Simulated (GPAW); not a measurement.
# PbS (Cmcm) in GPAW: equation of state with r2SCAN

Aim: the equation of state of PbS with r2SCAN.

All numbers are computed with GPAW 26.7.0; they aren't measurements. Logs are shortened: lines on timing, memory, paths and dates and some standing lists are left out, and cuts for length are marked. The log counts tension as positive stress, the text compression.

### Step 1. The structure

It takes space group Cmcm (No. 63, orthorhombic). Conventional cell: a = 4.160 Å, b = 11.983 Å, c = 4.279 Å, α = 90.00°, β = 90.00°, γ = 90.00°. Pb (site symmetry m2m) is surrounded by 5 S at 2.69 to 2.99 Å. S (site symmetry m2m) has 5 Pb at 2.69 to 2.99 Å as nearest neighbours.

Measurements of this composition are mostly on another form, of space group No. 225.

### Step 2. Equation of state, r2SCAN

File run.py:

```python
from ase import Atoms
from ase.eos import EquationOfState
from ase.io import Trajectory
from ase.units import GPa
from ase.parallel import parprint
from gpaw import GPAW, PW

atoms = Atoms(['Pb', 'Pb', 'S', 'S'],
              cell=[[2.079952695, -5.991296865, 0.0],
                    [2.079952695, 5.991296865, 0.0],
                    [0.0, 0.0, 4.27932094]],
              scaled_positions=[[0.13056335, 0.86943665, 0.25],
                                [0.86943665, 0.13056335, 0.75],
                                [0.35479709, 0.64520291, 0.25],
                                [0.64520291, 0.35479709, 0.75]],
              pbc=True)

traj = Trajectory('eos.traj', 'w')
volumes, energies = [], []
for x in [0.94, 0.96, 0.98, 1.0, 1.02, 1.04, 1.06]:
    a = atoms.copy()
    a.set_cell(atoms.cell * x**(1 / 3), scale_atoms=True)
    calc = GPAW(mode=PW(600),
                xc='MGGA_X_R2SCAN+MGGA_C_R2SCAN',
                kpts={'size': (5, 5, 4), 'gamma': True},
                occupations={'name': 'fermi-dirac', 'width': 0.05},
                nbands=33,
                convergence={'density': 1e-05, 'energy': 1e-05},
                maxiter=150,
                txt=f'eos-{x:.2f}.txt')
    a.calc = calc
    energies.append(a.get_potential_energy(force_consistent=True))
    volumes.append(a.get_volume())
    p = -a.get_stress()[:3].mean() / GPa
    calc.write(f'eos-{x:.2f}.gpw')
    traj.write(a)
    parprint(f'{x:.2f} {volumes[-1]:10.4f} A^3 {energies[-1]:14.6f} eV {p:9.3f} GPa', flush=True)

v0, e0, B = EquationOfState(volumes, energies, eos='birchmurnaghan').fit()
parprint(f'V0 = {v0:.4f} A^3, E0 = {e0:.6f} eV, B0 = {B / GPa:.2f} GPa')
```

Potentials or basis: GPAW PAW data sets (gpaw-data 1.2.1), pw.

Launch:

```sh
$ OMP_NUM_THREADS=1 mpirun -n 4 gpaw python run.py
```

What it wrote:

```text
__  _  _
 | _ |_)|_||  |
 |__||  | ||/\| - 26.7.0

Input parameters:
  mode=PW(ecut=600.0),
  convergence={'density': 1e-05, 'energy': 1e-05},
  kpts=MonkhorstPack(size=(5, 5, 4), gamma=True),
  maxiter=150,
  nbands=33,
  occupations=Occupations(name='fermi-dirac', width=0.05),
  xc=XC(name='MGGA_X_R2SCAN+MGGA_C_R2SCAN')

Diagonalizing LCAO Hamiltonian
Converting LCAO to pw mode

             Pb
         S
           S
       Pb

Atoms  # Å, Bohr magnetons
|   | symbol |        x |         y |        z |    initial magnetic moments |
|---|--------|----------|-----------|----------|-----------------------------|
| 0 |     Pb | 2.037493 |  4.336441 | 1.047991 | ( 0.0000,  0.0000,  0.0000) |
| 1 |     Pb | 2.037493 | -4.336441 | 3.143973 | ( 0.0000,  0.0000,  0.0000) |
| 2 |      S | 2.037493 |  1.704389 | 1.047991 | ( 0.0000,  0.0000,  0.0000) |
| 3 |      S | 2.037493 | -1.704389 | 3.143973 | ( 0.0000,  0.0000,  0.0000) |

Unit cell  # Å
| periodic |        x |         y |        z |  lengths |     angles |
|----------|----------|-----------|----------|----------|------------|
|      yes | 2.037493 | -5.868991 | 0.000000 | 6.212603 |  90.000000 |
|      yes | 2.037493 |  5.868991 | 0.000000 | 6.212603 |  90.000000 |
|      yes | 0.000000 |  0.000000 | 4.191963 | 4.191963 | 141.709848 |

Number of symmetries: 4
Symmetry operations  # r_c * U_cc + t_c -> r_c
|   | kind |            matrix            |
|---|------|------------------------------|
| 0 |  E   |  1, 0, 0,  0, 1, 0,  0, 0, 1 |
| 1 |  C2  |  0, 1, 0,  1, 0, 0,  0, 0,-1 |
| 2 |  σ   |  0,-1, 0, -1, 0, 0,  0, 0, 1 |
| 3 |  i   | -1, 0, 0,  0,-1, 0,  0, 0,-1 |

BZ-sampling:
  Number of BZ points: 100
  Number of IBZ points: 33

  Monkhorst-Pack size: [5, 5, 4]
  Monkhorst-Pack shift: [0.0, 0.0, 0.125]

K-points  # in reciprocal-cell coordinates
|     |                                coordinates |     weight |
|-----|--------------------------------------------|------------|
|   0 | (  0.00000000,   0.00000000,   0.00000000) | 0.01000000 |
|   1 | (  0.00000000,   0.00000000,   0.25000000) | 0.02000000 |
|   2 | (  0.00000000,   0.00000000,   0.50000000) | 0.01000000 |
|   3 | (  0.20000000,  -0.20000000,  -0.25000000) | 0.02000000 |
|   4 | (  0.20000000,  -0.20000000,   0.00000000) | 0.02000000 |
|   5 | (  0.20000000,  -0.20000000,   0.25000000) | 0.02000000 |
|   6 | (  0.20000000,  -0.20000000,   0.50000000) | 0.02000000 |
|   7 | (  0.20000000,   0.00000000,  -0.25000000) | 0.04000000 |
|   8 | (  0.20000000,   0.00000000,   0.00000000) | 0.04000000 |
|   9 | (  0.20000000,   0.00000000,   0.25000000) | 0.04000000 |
| ... |                                            |            |
|  32 | (  0.40000000,   0.40000000,   0.50000000) | 0.02000000 |

Plane wave coefficients: 3376
Cutoff: 600.0 eV

Spin-components: 1 (collinear spins)
Bands:           33
Projectors:      22
Spin-degeneracy: 2
Datatype:        complex128

Parallelization:
  kpt:    4
  domain: 1
  band:   1

Density:
  Valence electrons: 40.0
  Components: 1
  Grid points: [36 36 24]
  Charge: 0.0  # |e|

Potential:
  Grid points: [36 36 24]

species:
  Pb:
    name:    Lead
    Z:       82.0
    valence: 14
    core:    68
    charge:  0.0  # [|e|]
    compensation charges:
      type: gauss
      rc: 0.38  # [Å]
      lmax: 2
    cutoffs:
      filter: 2.36  # [Å]
      core: 2.43  # [Å]
    projectors
    | kind |    occ | energy [eV] | rcut [Å] |
    |------|--------|-------------|----------|
    |   6s |  2.000 |     -11.969 |    1.259 |
    |   6p |  2.000 |      -3.506 |    1.275 |
    |   5d | 10.000 |     -21.211 |    1.217 |
    |    s |        |      15.243 |    1.259 |
    |    p |        |      23.705 |    1.275 |
    |    d |        |       6.001 |    1.217 |

    Using partial waves for Pb as LCAO basis

  S:
    name:    Sulfur
    Z:       16.0
    valence: 6
    core:    10
    charge:  0.0  # [|e|]
    compensation charges:
      type: gauss
      rc: 0.24  # [Å]
      lmax: 2
    cutoffs:
      filter: 1.77  # [Å]
      core: 1.66  # [Å]
    projectors
    | kind |    occ | energy [eV] | rcut [Å] |
    |------|--------|-------------|----------|
    |   3s |  2.000 |     -17.254 |    0.974 |
    |   3p |  4.000 |      -7.008 |    0.979 |
    |    s |        |       9.957 |    0.974 |
    |    p |        |      20.203 |    0.979 |
    |    d |        |       0.000 |    0.900 |

    Using partial waves for S as LCAO basis

Reference energy: -1156264.166523  # eV

eigensolver:
  PPCG
  Converge bands: occupied
  niter=2

density mixing:
  MSR1-Mixer
  Pratt-step length: 0.05
  Maximum mixing coefficient: 0.75
  Old densities: 10
  SVD Regularization: 0.005
  Good broyden scale: 1.0
  Trust region scale: 1.0
  Backstep threshold: 4.0
  History deletion threshold: 6.0
  Fourier metric: weight=20.0, sigma=0.015

occupation numbers:
  Fermi-Dirac:
    width: 0.0500  # eV

poisson solver:
  ecut: 4800.0  # eV

xc functional:
  name: MGGA_X_R2SCAN+MGGA_C_R2SCAN with 2 nearest neighbor stencil

convergence criteria:
- Maximum integral of absolute [dens]ity change: 1e-05 electrons / valence electron
- Maximum [total energy] change in last 3 cyles: 1e-05 eV / valence electron
- Maximum integral of absolute [eigenst]ate change: 4e-08 eV^2 / valence electron
maximum number of iterations: 150

SCF iterations
|iter     | |      energy | eigst |  dens |
|---------|-|-------------|-------|-------|
|iter:   1| |  -68.033317 | +0.12 |       |
|iter:   2| |  -59.908383 | -1.00 | -1.21 |
|iter:   3| |-4412470.902279 | +5.82 | -1.20 |
|iter:   4| |  -24.664831 | +1.78 | +2.03 |
|iter:   5| |  -59.731973 | +1.10 | -0.48 |
|iter:   6| |  -59.384133 | -0.55 | -1.41 |
|iter:   7| |  -59.412346 | -1.96 | -1.91 |
|iter:   8| |  -59.450445 | -2.06 | -2.02 |
|iter:   9| |  -59.446041 | -3.46 | -2.17 |
|iter:  10| |  -59.441002 | -3.95 | -2.23 |
|iter:  11| |  -59.437011 | -3.44 | -2.41 |
|iter:  12| |  -59.437042 | -4.93 | -3.04 |
|iter:  13| |  -59.437049c| -5.20 | -3.34 |
|iter:  14| |  -59.437050c| -6.98 | -4.38 |
|iter:  15| |  -59.437050c| -7.30 | -4.72 |
|iter:  16| |  -59.437050c| -8.07c| -5.31c|

Converged in 16 steps
Energy contributions relative to reference atoms: (reference = -1156264.166523)

Energy contributions:
  Kinetic:          54.416033
  Coulomb:         -52.260088
  Zero:             -0.170820
  External:          0.000000
  Xc:              -61.422176
  Entropy:          -0.000000
  Spinorbit:         0.000000
  ----------------------------
  Free energy:     -59.437050
  Extrapolated:    -59.437050

dipole moment: (0.000007, -0.000000, 0.000007)  # |e|*Ang

Fermi level: 6.629
Eigenvalues  # (at kpt = [0.000, 0.000, 0.000])
| band index |      eig [eV] | occ [0-2] |
|------------|---------------|-----------|
|          0 |       -11.189 |     2.000 |
|        ... |               |           |
|         12 |        -1.006 |     2.000 |
|         13 |         0.190 |     2.000 |
|         14 |         1.176 |     2.000 |
|         15 |         2.500 |     2.000 |
|         16 |         3.102 |     2.000 |
|         17 |         3.914 |     2.000 |
|         18 |         4.092 |     2.000 |
|         19 |         5.289 |     2.000 |
|         20 |        10.853 |     0.000 |
|         21 |        11.145 |     0.000 |
|         22 |        11.293 |     0.000 |
|         23 |        12.174 |     0.000 |
|         24 |        12.258 |     0.000 |
|         25 |        12.372 |     0.000 |
|         26 |        12.692 |     0.000 |
|         27 |        13.363 |     0.000 |
|        ... |               |           |
|         32 |        17.474 |     0.000 |

Gap: 1.494 eV
Transition (v -> c):
  (s=0, k=11, n=19, [0.20, 0.20, 0.00]) -> (s=0, k=30, n=20, [0.40, 0.40, 0.00])
Direct/indirect transitions are different
Direct gap: 1.627 eV
Transition at: (s=0, k=11, n=19, [0.20, 0.20, 0.00])

Stress tensor  # eV/Ang^3
|         x |         y |         z |
|-----------|-----------|-----------|
| -0.024458 |  0.000000 |  0.000000 |
|  0.000000 | -0.021615 |  0.000000 |
|  0.000000 |  0.000000 | -0.023220 |

# Writing to eos-0.94.gpw (mode='')
```

stdout:

```text
<dir> UserWarning: The angles between your unit-cell vectors are 90.0, 90.0 and 141.7 degrees.  Results may be wrong!  Please Niggli-reduce your unit-cell so that the angles are closer to 90 degrees:

  from ase.build import niggli_reduce
  niggli_reduce(atoms)

  warnings.warn(
<dir> UserWarning: The angles between your unit-cell vectors are 90.0, 90.0 and 141.7 degrees.  Results may be wrong!  Please Niggli-reduce your unit-cell so that the angles are closer to 90 degrees:

  from ase.build import niggli_reduce
  niggli_reduce(atoms)

  warnings.warn(
<dir> UserWarning: The angles between your unit-cell vectors are 90.0, 90.0 and 141.7 degrees.  Results may be wrong!  Please Niggli-reduce your unit-cell so that the angles are closer to 90 degrees:

  from ase.build import niggli_reduce
  niggli_reduce(atoms)

  warnings.warn(
<dir> UserWarning: The angles between your unit-cell vectors are 90.0, 90.0 and 141.7 degrees.  Results may be wrong!  Please Niggli-reduce your unit-cell so that the angles are closer to 90 degrees:

  from ase.build import niggli_reduce
  niggli_reduce(atoms)

  warnings.warn(
0.94   100.2552 A^3     -59.437050 eV     3.701 GPa
0.96   102.3883 A^3     -59.477061 eV     2.244 GPa
0.98   104.5214 A^3     -59.498743 eV     0.935 GPa
1.00   106.6545 A^3     -59.503844 eV    -0.240 GPa
1.02   108.7876 A^3     -59.494180 eV    -1.296 GPa
1.04   110.9207 A^3     -59.471078 eV    -2.245 GPa
1.06   113.0538 A^3     -59.435989 eV    -3.098 GPa
V0 = 106.2921 A^3, E0 = -59.504085 eV, B0 = 56.54 GPa
```

eos-0.96.txt:

```text
SCF iterations
|iter     | |      energy | eigst |  dens |
|---------|-|-------------|-------|-------|
|iter:   1| |  -68.117249 | +0.10 |       |
|iter:   2| |  -59.964810 | -1.00 | -1.20 |
|iter:   3| |-5550019.150773 | +5.92 | -1.19 |
|iter:   4| |  -25.021208 | +1.76 | +2.08 |
|iter:   5| |  -59.821175 | +1.10 | -0.47 |
[... 56 lines left out ...]
  (s=0, k=11, n=19, [0.20, 0.20, 0.00]) -> (s=0, k=30, n=20, [0.40, 0.40, 0.00])
Direct/indirect transitions are different
Direct gap: 1.630 eV
Transition at: (s=0, k=11, n=19, [0.20, 0.20, 0.00])

Stress tensor  # eV/Ang^3
|         x |         y |         z |
|-----------|-----------|-----------|
| -0.015187 | -0.000000 |  0.000000 |
| -0.000000 | -0.012749 | -0.000000 |
|  0.000000 | -0.000000 | -0.014073 |

# Writing to eos-0.96.gpw (mode='')
```

Wall time 11 min (4 MPI ranks of Arm Neoverse V2, shared host); peak memory 0.95 GiB.

What came out:

```yaml
Equilibrium_volume: "26.57 Å³/atom (rough: see the caveat)"
Bulk_modulus_at_fixed_shape_and_positions: 57 GPa (rough)
```

Energy against volume, from the lowest point:
```
volume (Å³/atom)  energy (meV/atom)
          25.064              16.70
          25.597               6.70
          26.130               1.28
          26.664               0.00
          27.197               2.42
          27.730               8.19
          28.263              16.96
```

Caveat: the k mesh is coarse (spacing up to 0.37 Å⁻¹), so the values aren't converged; the cell was scaled at fixed shape and fractional positions, which overstates the stiffness of a crystal with free parameters, most of all of layers and chains; the PAW data sets were made with another functional, which shifts forces and pressure a little; the program warned that so skewed a cell can give wrong results.
